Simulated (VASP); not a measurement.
Runs of VASP 6.6.1 on Sn4Pd. Symmetry: Ccce, No. 68, orthorhombic system. The conventional cell has a = 6.424 Å, b = 11.474 Å, c = 6.386 Å, α = 90.00°, β = 90.00°, γ = 90.00°. Sn (site symmetry 1) is surrounded by 2 Pd at 2.78 to 2.79 Å and 2 Sn at 3.03 to 3.07 Å. Pd (site symmetry 222) is surrounded by 8 Sn at 2.78 to 2.79 Å. 

| task | level | potentials or basis | spin | cell | cutoff (eV) | k mesh for the DOS | occupations for the DOS | pressure (GPa) | largest force (eV/Å) |
| --- | --- | --- | --- | --- | --- | --- | --- | --- | --- |
| band structure | PBE | VASP PAW PBE potentials, release 64 (Sn_d, Pd) | off | as given | 520 | - | - | 3.9 | 0.12 |
| band structure | r2SCAN | VASP PAW PBE potentials, release 64 (Sn_d, Pd) | off | as given | 520 | - | - | 1.9 | (a) |
| relaxation of cell and atoms | PBEsol | VASP PAW PBE potentials, release 64 (Sn_d, Pd) | off | relaxed | 600 | - | - | 0.0 | - |
| band structure | PBE | VASP PAW PBE potentials, release 64 (Sn_d, Pd) | SOC, no magnetisation | as given | 520 | - | - | 3.9 | 0.12 |
| band structure | LDA | VASP PAW LDA potentials, release 64 (Sn_d, Pd) | off | as given | 520 | - | - | -2.0 | 0.07 |

Alike in all rows: k mesh 8 × 8 × 6; smearing methfessel-paxton 0.1 eV.

Fill in the values left out.

(a) 0.08.

Caveats: the PAW data sets were made with another functional, which shifts forces and pressure a little (some runs).

Wall time of the runs with 10 atoms in the input: PBEsol cell relaxation, 14 min; PBE band structure, 14 min; LDA band structure, 15 min; r2SCAN band structure, 50 min; PBE band structure with spin-orbit coupling, 63 min. They ran on 4 MPI ranks of AMD EPYC 9R45 (Zen 5). Launch command of the longest: `mpirun -np 4 vasp_ncl > vasp.out`. Each time covers all that its run computed. The hosts were shared, so the times are rough.
